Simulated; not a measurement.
Calculated gradients around a point defect for SiO2 with hydrogen replacing O

Defect: hydrogen replacing O, cell charge +1, 48 atoms; a supercell of SiO2 (space group P2_12_12_1) built from a computed structure from the Materials Project (it need not be an observed phase), with the ions relaxed around the defect (PBE).

```xyz
48
Lattice="0.0000 7.0117 7.0126 6.8759 0.0000 7.0126 6.8759 7.0117 0.0000" Properties=species:S:1:pos:R:3 pbc="T T T"
Si    5.2871    5.2312    4.8986
Si   12.0167   12.3141   11.8154
Si    6.8963   10.9187    6.8953
Si    6.8724    3.8597    7.1294
Si    3.4292    3.0593    3.5536
Si   10.2822   10.1634   10.4916
Si    8.6098    5.2423    9.2253
Si    8.5414   12.2478    9.1021
Si    5.2301    8.8132    8.3440
Si   11.9703    8.7556    8.3821
Si    6.8937    7.4358   10.4968
Si    6.8667    7.4183    3.4939
Si    8.5960    8.7054    5.6618
Si    8.5859    8.8048   12.6349
Si   10.3026    6.5760    7.0295
Si    3.4284    6.6858    7.0821
O     7.2860    8.2808    4.7923
O     7.3059    8.4217   11.7266
O     6.4648    4.9110    5.9211
O     6.4527   11.8616    5.6554
H     4.0194    5.7788    5.8439
O    10.7506    5.6708    5.7561
O     4.7340    7.5224    7.4452
O    11.5837    7.4842    7.4571
O     7.2944    4.7742    8.3899
O     7.2809   11.8630    8.1671
O     8.2141   10.0413    6.5100
O     8.1359    2.9443    6.6760
O     8.1879    6.5129   10.1479
O     8.1274    6.5178    2.9991
O     4.6466    3.9720    4.1796
O    11.5565   11.1070   10.8258
O     9.8666    5.6036    8.2618
O     2.9870    5.6014    8.1715
O     6.5165    8.3736    9.2177
O     6.3796    8.3886    2.3008
O     2.1850    4.0238    3.1947
O     8.9640   11.0283   10.0743
O     3.9754    2.2686    2.2505
O    10.6776    9.1663    9.2725
O     9.0094    7.4954    6.6582
O     2.1804    7.4611    6.4587
O     5.5811    6.4653    3.9300
O     5.5751    6.5757   10.8967
O     5.6325    9.9789    7.3029
O     5.5372    2.9938    7.4309
O     2.9899    1.9965    4.6874
O     9.8858    9.2691   11.7927
```

Atom numbers follow the list; atoms alike are taken as one site, whose name carries the number of the first.

The defect sits at fractional position (0.5365, 0.2969, 0.2877).

Computed with an electronic-structure code: DFT, PBE, plane waves and PAW, scalar-relativistic, 420 eV cutoff, Γ-centred 3×3×3 k-points, Fermi–Dirac smearing 0.01 eV, cell charge +1.

V_zz is the principal component of the electric field gradient with the largest magnitude, η = (V_xx − V_yy)/V_zz and C_Q = eQV_zz/h.

Moments used: Q(2H) = 2.858 mb; Q(17O) = -25.58 mb. A dash for C_Q marks nuclei without such a moment.

The last gradient column comes from a run on the pure host: its own cell of 24 atoms at the same lattice, PBE, 4×4×4 k-points, ions relaxed with PBE. Small differences can come from the two k-meshes.

Problem. What gradients do the nuclei at and around the defect feel?

Solution. The run is not spin-polarised.

```
site  atoms alike  distance (Å)  V_zz (10²¹ V/m²)     η  C_Q (MHz)  V_zz (η) in the pure host
   H            1          0.00              1.66  0.07      0.115              O 9.37 (0.21)
Si16            1          1.64              6.22  0.13          –               -0.38 (0.89)
 Si1            1          1.67              6.77  0.02          –               -0.38 (0.90)
 O23            1          2.47              9.47  0.32      -5.86                9.37 (0.21)
 O31            1          2.54              9.87  0.32      -6.10                9.37 (0.21)
 O34            1          2.55              9.47  0.21      -5.86                9.37 (0.21)
 O43            1          2.56              9.41  0.25      -5.82                9.37 (0.21)
 O42            1          2.57              9.40  0.04      -5.82                9.37 (0.21)
 O19            1          2.60              9.23  0.22      -5.71                9.37 (0.21)
Si15            1          5.91             -0.54  0.62          –               -0.38 (0.89)
 O22            1          6.73              9.56  0.18      -5.91                9.37 (0.21)
```

The nearest sites are listed, then the nearest (where missing) and the farthest of each element: 11 of 48 sites, with |V_zz| up to 9.86 on the others.

Against the pure host, among the host's own atoms, the gradient tensor moves most on Si1 at 1.67 Å, by 6.54 along its most changed direction (V_zz from -0.38 to 6.77, now along another axis); on O22, the farthest listed (6.73 Å), it moves by 0.76. On Si1 the largest value lies along another axis than in the host, so the two V_zz can't be compared directly.

The impurity has 2 Si at 1.64–1.67 Å, angle 151°.

The defect repeats with the cell of 48 atoms, so it feels its images. Si15 and O22 lie about as near to a second image as to the first, so V_zz and η there (zeros too) aren't those beside a lone defect. A uniform background compensates the cell's charge.

The relaxation (9 steps) took 7.2 min of wall time (29 min of CPU time) and 3.3 GiB at its peak, on 4 threads of Arm Neoverse V1 (aarch64; 8 cores open to the job, memory cap 8.0 GiB, no GPU), a shared host with a load of 0.5 a core.
